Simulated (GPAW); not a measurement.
# GaP (P6_3mc) in GPAW: notebook

One crystal, GaP, is run at these levels: LDA, PBE, BLYP+D4, RPBE+D4; tasks: single point, electron localisation function, relaxation of cell and atoms.

Everything below comes from runs of GPAW 26.7.0. Logs are shortened: lines on timing, memory, paths and dates and some standing lists are left out, and cuts for length are marked. The log counts tension as positive stress, the text compression.

## 1. The crystal as given

Symmetry: P6_3mc, No. 186, hexagonal system. The conventional cell has a = 3.842 Å, b = 3.842 Å, c = 6.333 Å, α = 90.00°, β = 90.00°, γ = 120.00°. Around Ga (site symmetry 3m) lie 4 P at 2.36 to 2.37 Å. P (site symmetry 3m) is surrounded by 4 Ga at 2.36 to 2.37 Å.

Measurements of this composition are mostly on another form, of space group No. 216.

## 2. Single point, LDA

File run.py:

```python
from ase.dft.bandgap import bandgap
from ase.io import write
from ase.spacegroup import crystal
from ase.units import GPa
from gpaw import GPAW, PW

# Ga 2b
# P 2b
atoms = crystal(['Ga', 'P'],
                basis=[[0.3333333333, 0.6666666667, 0.00005449],
                       [0.3333333333, 0.6666666667, 0.37394551]],
                spacegroup=186, setting=1,  # P6_3mc
                cellpar=[3.84171888, 3.84171888, 6.33293273, 90.0, 90.0, 120.0],
                primitive_cell=True)

calc = GPAW(mode=PW(500),
            xc='LDA',
            kpts={'size': (7, 7, 4), 'gamma': True},
            occupations={'name': 'fermi-dirac', 'width': 0.01},
            nbands=18,
            convergence={'density': 1e-05, 'energy': 1e-05},
            maxiter=150,
            txt='gpaw.txt')
atoms.calc = calc
energy = atoms.get_potential_energy()
forces = atoms.get_forces()
stress = atoms.get_stress()
calc.write('gs.gpw')
write('result.traj', atoms)
print(f'Energy: {energy:.6f} eV')
print('Forces (eV/A):')
print(forces.round(4))
print('Stress (GPa):', (stress / GPa).round(3))
print('Fermi level:', round(calc.get_fermi_level(), 4), 'eV')
print(f'Gap: {bandgap(calc)[0]:.4f} eV, direct: {bandgap(calc, direct=True)[0]:.4f} eV')
```

Potentials or basis: the program's PAW data sets (release 1.2.1) made for this functional, pw.

The run is started by

```
$ OMP_NUM_THREADS=1 python run.py
```

gpaw.txt:

```text
__  _  _
 | _ |_)|_||  |
 |__||  | ||/\| - 26.7.0

Input parameters:
  mode=PW(ecut=500.0),
  convergence={'density': 1e-05, 'energy': 1e-05},
  kpts=MonkhorstPack(size=(7, 7, 4), gamma=True),
  maxiter=150,
  nbands=18,
  occupations=Occupations(name='fermi-dirac', width=0.01),
  xc=XC(name='LDA')

Diagonalizing LCAO Hamiltonian
Converting LCAO to pw mode

            P

            Ga
        P

        Ga

Atoms  # Å, Bohr magnetons
|   | symbol |         x |        y |        z |    initial magnetic moments |
|---|--------|-----------|----------|----------|-----------------------------|
| 0 |     Ga | -0.000000 | 2.218017 | 0.000345 | ( 0.0000,  0.0000,  0.0000) |
| 1 |     Ga |  1.920859 | 1.109009 | 3.166811 | ( 0.0000,  0.0000,  0.0000) |
| 2 |      P | -0.000000 | 2.218017 | 2.368172 | ( 0.0000,  0.0000,  0.0000) |
| 3 |      P |  1.920859 | 1.109009 | 5.534638 | ( 0.0000,  0.0000,  0.0000) |

Unit cell  # Å
| periodic |         x |        y |        z |  lengths |     angles |
|----------|-----------|----------|----------|----------|------------|
|      yes |  3.841719 | 0.000000 | 0.000000 | 3.841719 |  90.000000 |
|      yes | -1.920859 | 3.327026 | 0.000000 | 3.841719 |  90.000000 |
|      yes |  0.000000 | 0.000000 | 6.332933 | 6.332933 | 120.000000 |

Number of symmetries: 6
Symmetry operations  # r_c * U_cc + t_c -> r_c
|   | kind |            matrix            |
|---|------|------------------------------|
| 0 |  σ   |  1, 1, 0,  0,-1, 0,  0, 0, 1 |
| 1 |  E   |  1, 0, 0,  0, 1, 0,  0, 0, 1 |
| 2 |  C3  |  0, 1, 0, -1,-1, 0,  0, 0, 1 |
| 3 |  σ   |  0,-1, 0, -1, 0, 0,  0, 0, 1 |
| 4 |  σ   | -1, 0, 0,  1, 1, 0,  0, 0, 1 |
| 5 |  C3  | -1,-1, 0,  1, 0, 0,  0, 0, 1 |

BZ-sampling:
  Number of BZ points: 196
  Number of IBZ points: 28

  Monkhorst-Pack size: [7, 7, 4]
  Monkhorst-Pack shift: [0.0, 0.0, 0.125]

K-points  # in reciprocal-cell coordinates
|     |                                coordinates |     weight |
|-----|--------------------------------------------|------------|
|   0 | (  0.00000000,   0.00000000,   0.00000000) | 0.00510204 |
|   1 | (  0.00000000,   0.00000000,   0.25000000) | 0.01020408 |
|   2 | (  0.00000000,   0.00000000,   0.50000000) | 0.00510204 |
|   3 | (  0.14285714,   0.00000000,  -0.25000000) | 0.03061224 |
|   4 | (  0.14285714,   0.00000000,   0.00000000) | 0.03061224 |
|   5 | (  0.14285714,   0.00000000,   0.25000000) | 0.03061224 |
|   6 | (  0.14285714,   0.00000000,   0.50000000) | 0.03061224 |
|   7 | (  0.28571429,  -0.14285714,   0.00000000) | 0.03061224 |
|   8 | (  0.28571429,  -0.14285714,   0.25000000) | 0.06122449 |
|   9 | (  0.28571429,  -0.14285714,   0.50000000) | 0.03061224 |
| ... |                                            |            |
|  27 | (  0.42857143,   0.42857143,   0.50000000) | 0.03061224 |

Plane wave coefficients: 2070
Cutoff: 500.0 eV

Spin-components: 1 (collinear spins)
Bands:           18
Projectors:      20
Spin-degeneracy: 2
Datatype:        complex128

Density:
  Valence electrons: 16.0
  Components: 1
  Grid points: [20 20 35]
  Charge: 0.0  # |e|

Potential:
  Grid points: [20 20 35]

species:
  Ga:
    name:    Gallium
    Z:       31.0
    valence: 3
    core:    28
    charge:  0.0  # [|e|]
    compensation charges:
      type: gauss
      rc: 0.37  # [Å]
      lmax: 2
    cutoffs:
      filter: 2.06  # [Å]
      core: 4.17  # [Å]
    projectors
    | kind |    occ | energy [eV] | rcut [Å] |
    |------|--------|-------------|----------|
    |   4s |  2.000 |      -9.167 |    1.164 |
    |   4p |  1.000 |      -2.734 |    1.164 |
    |    s |        |      18.045 |    1.164 |
    |    p |        |      24.478 |    1.164 |
    |    d |        |       0.000 |    1.164 |

    Using partial waves for Ga as LCAO basis

  P:
    name:    Phosphorus
    Z:       15.0
    valence: 5
    core:    10
    charge:  0.0  # [|e|]
    compensation charges:
      type: gauss
      rc: 0.30  # [Å]
      lmax: 2
    cutoffs:
      filter: 1.69  # [Å]
      core: 1.81  # [Å]
    projectors
    | kind |    occ | energy [eV] | rcut [Å] |
    |------|--------|-------------|----------|
    |   3s |  2.000 |     -14.015 |    0.953 |
    |   3p |  3.000 |      -5.596 |    0.953 |
    |    s |        |      13.197 |    0.953 |
    |    p |        |      21.615 |    0.953 |
    |    d |        |       0.000 |    0.953 |

    Using partial waves for P as LCAO basis

Reference energy: -124161.323821  # eV

eigensolver:
  PPCG
  Converge bands: occupied
  niter=2

density mixing:
  MSR1-Mixer
  Pratt-step length: 0.05
  Maximum mixing coefficient: 0.75
  Old densities: 10
  SVD Regularization: 0.005
  Good broyden scale: 1.0
  Trust region scale: 1.0
  Backstep threshold: 4.0
  History deletion threshold: 6.0
  Fourier metric: weight=20.0, sigma=0.015

occupation numbers:
  Fermi-Dirac:
    width: 0.0100  # eV

poisson solver:
  ecut: 4000.0  # eV

xc functional:
  name: None

convergence criteria:
- Maximum integral of absolute [dens]ity change: 1e-05 electrons / valence electron
- Maximum [total energy] change in last 3 cyles: 1e-05 eV / valence electron
- Maximum integral of absolute [eigenst]ate change: 4e-08 eV^2 / valence electron
maximum number of iterations: 150

SCF iterations
|iter     | |      energy | eigst |  dens |
|---------|-|-------------|-------|-------|
|iter:   1| |  -21.114746 | -0.27 |       |
|iter:   2| |  -21.045386 | -2.25 | -0.85 |
|iter:   3| |  -20.692466 | -1.87 | -0.88 |
|iter:   4| |  -20.686183 | -3.26 | -1.54 |
|iter:   5| |  -20.686112 | -4.42 | -2.12 |
|iter:   6| |  -20.686162c| -5.76 | -2.74 |
|iter:   7| |  -20.686161c| -6.72 | -3.65 |
|iter:   8| |  -20.686160c| -7.70c| -3.95 |
|iter:   9| |  -20.686160c| -8.32c| -4.58 |
|iter:  10| |  -20.686160c| -9.18c| -5.49c|

Converged in 10 steps
Energy contributions relative to reference atoms: (reference = -124161.323821)

Energy contributions:
  Kinetic:          48.249069
  Coulomb:         -42.640592
  Zero:              0.026736
  External:          0.000000
  Xc:              -26.321374
  Entropy:          -0.000000
  Spinorbit:         0.000000
  ----------------------------
  Free energy:     -20.686160
  Extrapolated:    -20.686160

dipole moment: (-0.000026, -0.000048, -12.742265)  # |e|*Ang

Fermi level: 5.256
Eigenvalues  # (at kpt = [0.000, 0.000, 0.000])
| band index |      eig [eV] | occ [0-2] |
|------------|---------------|-----------|
|          0 |        -7.790 |     2.000 |
|          1 |        -5.857 |     2.000 |
|          2 |        -1.985 |     2.000 |
|          3 |         3.564 |     2.000 |
|          4 |         3.564 |     2.000 |
|          5 |         4.628 |     2.000 |
[... 8 lines left out ...]
|         14 |        10.294 |     0.000 |
|         15 |        12.693 |     0.000 |
|        ... |               |           |
|         17 |        12.948 |     0.000 |

Gap: 1.247 eV
Transition (v -> c):
  (s=0, k=0, n=7, [0.00, 0.00, 0.00]) -> (s=0, k=0, n=8, [0.00, 0.00, 0.00])
No difference between direct/indirect transitions

Forces  # eV/Ang
|        x |        y |        z |
|----------|----------|----------|
|  0.00000 | -0.00000 |  0.00117 |  # Ga   0
| -0.00000 | -0.00000 |  0.00119 |  # Ga   1
|  0.00000 | -0.00000 | -0.00120 |  # P    2
| -0.00000 |  0.00000 | -0.00119 |  # P    3

Stress tensor  # eV/Ang^3
|         x |         y |         z |
|-----------|-----------|-----------|
|  0.004636 | -0.000000 |  0.000000 |
| -0.000000 |  0.004636 | -0.000000 |
|  0.000000 | -0.000000 |  0.005228 |

# Writing to gs.gpw (mode='')
```

It took 14 s on 1 thread of Arm Neoverse V2, shared host; peak memory 0.17 GiB.

What came out:

```
Free energy            : -20.6862 eV
Pressure               : -0.8 GPa
Band gap on the k mesh : 1.25 eV, direct
```

Levels at points of the mesh, in eV from the valence-band top:
```tsv
k point	band 5	band 6	band 7	band 8	band 9	band 10	band 11	band 12
(0.00, 0.00, 0.00)	-1.25	-0.19	0.00	0.00	1.25	1.70	3.58	3.58
(0.00, 0.00, 0.50)	-0.71	-0.71	-0.71	-0.71	2.03	2.03	4.36	4.36
```

Caveat: the cutoff is short for stress and forces, so pressures can be off by a GPa or more; an odd mesh through Γ misses points on the zone boundary, where band edges often lie.

## 3. Electron localisation function, PBE

File run.py:

```python
from ase.dft.bandgap import bandgap
from ase.io import read, write
from ase.units import Bohr, GPa
from gpaw import GPAW, PW
from gpaw.elf import elf_from_dft_calculation

atoms = read('GaP.xyz')

calc = GPAW(mode=PW(510),
            xc='PBE',
            kpts={'size': (4, 4, 2), 'gamma': True},
            occupations={'name': 'fermi-dirac', 'width': 0.01},
            nbands=18,
            convergence={'density': 1e-05, 'energy': 1e-05},
            maxiter=150,
            txt='gpaw.txt')
atoms.calc = calc
energy = atoms.get_potential_energy()
forces = atoms.get_forces()
stress = atoms.get_stress()
calc.write('gs.gpw')
write('result.traj', atoms)
print(f'Energy: {energy:.6f} eV')
print('Forces (eV/A):')
print(forces.round(4))
print('Stress (GPa):', (stress / GPa).round(3))
print('Fermi level:', round(calc.get_fermi_level(), 4), 'eV')
print(f'Gap: {bandgap(calc)[0]:.4f} eV, direct: {bandgap(calc, direct=True)[0]:.4f} eV')

# fields on the real-space grid
write('density.cube', atoms, data=calc.get_pseudo_density() * Bohr**3)
write('potential.cube', atoms, data=calc.get_electrostatic_potential())
write('elf.cube', atoms, data=elf_from_dft_calculation(calc).data)
```

File GaP.xyz:

```xyz
4
Lattice="3.8417188846 0.0000000000 0.0000000000 -1.9208594423 3.3270261483 0.0000000000 0.0000000000 0.0000000000 6.3329327300" Properties=species:S:1:pos:R:3 pbc="T T T"
Ga    -0.0000000002      2.2180174323      0.0003450815
Ga     1.9208594425      1.1090087160      3.1668114465
P     -0.0000000002      2.2180174323      2.3681717595
P      1.9208594425      1.1090087160      5.5346381245
```

Potentials or basis: GPAW PAW data sets (gpaw-data 1.2.1), pw.

The run is started by

```
$ OMP_NUM_THREADS=1 python run.py
```

It took 4.9 s on 1 thread of Intel Xeon 6975P-C (Granite Rapids), shared host; peak memory 0.15 GiB.

Results (log left out):

| Item | Value |
| --- | --- |
| Free energy | -17.9073 eV |
| Pressure | 4.8 GPa |
| Largest force | 0.020 eV/Å |
| Band gap on the k mesh | 1.40 eV, direct |

Forces in eV/Å, atoms in the order of the input:
```
Ga   0.000  0.000  0.020
Ga   0.000  0.000  0.020
P    0.000  0.000 -0.020
P    0.000  0.000 -0.020
```

Stress tensor (GPa, compression positive):
```
5.15 0.00 0.00
0.00 5.15 0.00
0.00 0.00 3.96
```

Levels at points of the mesh, in eV from the valence-band top:
| k point | band 4 | band 5 | band 6 | band 7 | band 8 | band 9 | band 10 | band 11 | band 12 | band 13 |
| --- | --- | --- | --- | --- | --- | --- | --- | --- | --- | --- |
| (0.00, 0.00, 0.00) | -1.24 | -1.24 | -0.19 | 0.00 | 0.00 | 1.40 | 1.90 | 3.68 | 3.68 | 4.05 |
| (0.00, 0.00, 0.50) | -4.03 | -0.70 | -0.70 | -0.70 | -0.70 | 2.18 | 2.18 | 4.44 | 4.44 | 4.44 |
| (0.50, 0.50, 0.00) | -5.67 | -4.20 | -2.74 | -2.48 | -1.21 | 1.54 | 2.91 | 3.82 | 4.65 | 5.88 |
| (0.50, 0.50, 0.50) | -6.70 | -2.18 | -2.18 | -2.10 | -2.10 | 1.72 | 1.72 | 3.05 | 3.05 | 6.96 |

Caveat: the k mesh is coarse (spacing up to 0.50 Å⁻¹), so the values aren't converged; the cutoff is short for stress and forces, so pressures can be off by a GPa or more. As with any semilocal functional, this PBE gap is likely too small.

(Part 1 of 2 ends here.)
